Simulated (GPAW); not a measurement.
NbC (Niobocarbide):

```
Nb C
1.0
     0.00000    2.23455    2.23455
     2.23455    0.00000    2.23455
     2.23455    2.23455    0.00000
Nb C
1 1
Cartesian
  0.0000 0.0000 0.0000
  2.2346 2.2346 2.2346
```

```yaml
Program: GPAW 26.7.0
Task: single point
Functional: PBE
Potentials_or_basis: GPAW PAW data sets (gpaw-data 1.2.1)
Cutoff: 800 eV
Basis: pw
k_mesh: 10 × 10 × 10
Occupations: fermi-dirac, width 0.05 eV
Spin: no spin polarisation
```

On this cell: pressure 1.6 GPa; largest force zero by symmetry; band gap on the k mesh none (metal or under the smearing width).

The same run follows on a disturbed copy (atoms moved at random, drawn with an rms of 0.05 Å):

```xyz
2
Lattice="0.0000 2.2346 2.2346 2.2346 0.0000 2.2346 2.2346 2.2346 0.0000" Properties=species:S:1:pos:R:3 pbc="T T T"
Nb    0.0181    0.0078   -0.0088
C     2.2442    2.2279    2.2918
```

Task: What changes?

Result: The energy (extrapolated to zero smearing) moves by +13.0 meV/atom; pressure 2.2 GPa; largest force 0.767 eV/Å; band gap on the k mesh none (metal or under the smearing width).

Forces in eV/Å, atoms in the order of the input:
```
Nb  -0.092 -0.158  0.745
C    0.092  0.158 -0.745
```

Stress tensor (GPa, compression positive):
```
 1.62 -0.01  0.00
-0.01  1.68  0.00
 0.00  0.00  3.39
```

Of two timed runs behind this (PBE single point; inputs of 2 atoms), the shorter took 23 s of wall time and the longer 4.9 min, on one thread of Arm Neoverse V2 or Intel Xeon Platinum 8259CL (Skylake/Cascade Lake). The hosts were shared with other jobs, which can slow a run.
